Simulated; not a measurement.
Re2C (P6_3/mmc): electronic heat capacity and spin susceptibility from the density of states

Method: DFT PBEsol, scalar-relativistic, plane waves, PAW.

Settings: cutoff 420 eV, Γ-centred mesh 12×12×4 on the computed 6-atom cell, Gaussian smearing of 0.10 eV; no spin polarisation.

Relaxed cell: P6_3/mmc, a = 2.835 Å, b = 2.835 Å, c = 9.821 Å, α = 90.00°, β = 90.00°, γ = 120.00°, 6 atoms in the primitive cell. Whether it is the stable form of this composition wasn't checked.

The density of states at the Fermi level is 1.462 states/eV in the cell of 6 atoms (2 formula units; both spins, tetrahedra on a 18×18×6 mesh).

Problem. What Sommerfeld coefficient and Pauli susceptibility does this give?

Solution. Per formula unit N(E_F) = 0.731 states/eV. γ = (π²/3) k_B² N(E_F) N_A = 2.357 mJ/(mol K²) per state/eV, so γ = 1.7 mJ/(mol K²), a mole of formula units. χ_P = μ_B² N(E_F) N_A = 3.23×10⁻⁵ emu/mol per state/eV gives 2.4×10⁻⁵ emu/mol. This is the bare band result: a measured γ of the same phase is as a rule larger by a factor 1 + λ from phonons and spin fluctuations, the spin part of χ is larger by the Stoner factor, and a measured χ also holds orbital and core terms. N(E_F) at one energy is sensitive to the mesh where the density of states has sharp peaks.

Spin-orbit coupling is left out, which matters for the bands of heavy elements.

A run of the PBEsol single point behind this (6 atoms in its input) took 47 s on 2 threads of Arm Neoverse V1, with a peak memory of 0.53 GiB. Launch command: `dft run input.yaml --threads 2 --pin off --max-ram 5120MiB --backend cpu --events-out ev --progress --plain --runs-dir out`. The host was shared with other jobs. The program was a development build.
